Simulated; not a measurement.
A crystal relaxed with r2SCAN has space group R3m:H (No. 160) and a = 4.013 Å, c = 19.639 Å.

```
atom  site       x       y       z
  Al    3a  0.0000  0.0000  0.0003
  Ga    3a  0.3333  0.6667  0.1665
  Xx    3a  0.6667  0.3333  0.2085
  Xx    3a  0.3333  0.6667  0.0414
```

With r2SCAN the gap is 1.34 eV and direct, at Γ. The PBE gap is direct at Γ: 0.88 eV. The LDA gap is direct at Γ: 0.68 eV. Meshes: r2SCAN 8×8×8, PBE 8×8×8, LDA 8×8×8.

Task: Which element is Xx?
A. As
B. Sb
C. P
D. Bi

Result: A. Xx is As: a 4-atom cell of AlGaAs2 (R3m) from a materials database. Al is surrounded by 4 As at 2.45–2.46 Å; Ga is surrounded by 4 As at 2.46 Å; As is surrounded by 1 Al at 2.46 Å and 3 Ga at 2.46 Å; As is surrounded by 3 Al at 2.45 Å and 1 Ga at 2.46 Å.

Calculated for a static, non-magnetic cell.

Spin-orbit coupling is left out.

Run times: 5 timed runs behind this (inputs of 4 atoms) needed 9.2 to 30 s of wall time each (median 11 s), on 2 threads of Arm Neoverse V2. The hosts were shared with other jobs. The program was a development build.
